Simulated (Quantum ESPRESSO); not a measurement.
# EuZn2P2 under changes of volume

One of the cells (19.771 Å³/atom); the others are scaled copies at fixed shape and fractional positions:

```
CELL_PARAMETERS angstrom
4.06419 0.00000 0.00000
-2.03209 3.51969 0.00000
0.00000 0.00000 6.91073
ATOMIC_POSITIONS crystal
Eu 0.00000 0.00000 0.00000
Zn 0.33333 0.66667 0.63406
Zn 0.66667 0.33333 0.36594
P 0.33333 0.66667 0.27023
P 0.66667 0.33333 0.72977
```

The cell is a database's computed one.

| Property | Result |
| --- | --- |
| Program | Quantum ESPRESSO 7.5 |
| Functional | PBEsol |
| Potentials or basis | SSSP 1.3 efficiency PBE |
| Cutoff | 748 eV |
| Density cutoff | 5987 eV |
| k mesh | 8 × 8 × 4 |
| Occupations | fermi-dirac, width 0.05 eV |
| Spin | collinear spin, ferromagnetic start |
| Starting moments | [7.0, 0.0, 0.0, 0.0, 0.0] μB |

| volume (Å³/atom) | energy over the lowest point (meV/atom) | pressure (GPa) |
| --- | --- | --- |
| 18.585 | 1.31 | 1.4 |
| 18.980 | 0.00 | -0.4 |
| 19.376 | 2.74 | -1.9 |
| 19.771 | ? | ? |
| 20.167 | 18.63 | -4.5 |
| 20.562 | 31.02 | -5.6 |
| 20.957 | 45.91 | -6.6 |

Task: What does the run at 19.771 Å³/atom give?

Result: Energy over the lowest point 9.08 meV/atom; pressure -3.3 GPa.

Worked out: A Birch-Murnaghan fit of order 3 (a polynomial in V^(-2/3)) to the other rows has its minimum at 18.90 Å³/atom with B0 = V·E''(V) = 80 GPa and B' = 4.6 at fixed shape and positions, which overstates the stiffness. It gives 9.08 meV/atom at 19.771 Å³/atom, against the run's 9.08, and -dE/dV = -3.2 GPa, against -3.3.

Energies are extrapolated to zero smearing.

Caveats: the potentials were made for another functional, which shifts forces and pressure; a cell with one magnetic atom can't hold antiferromagnetic order, which such compounds often take; without U or exact exchange the f levels are misplaced, which can close gaps and shift moments and volumes.

Cost: 7 timed runs behind this (PBEsol single point; inputs of 5 atoms) needed 2.8 to 3.8 min of wall time each (median 3 min), on 2 MPI ranks of Intel Xeon 6975P-C (Granite Rapids). Launch command: `OMP_NUM_THREADS=1 mpirun -n 2 pw.x -nk 2 -in pw.in > pw.out`. The hosts were shared with other jobs.
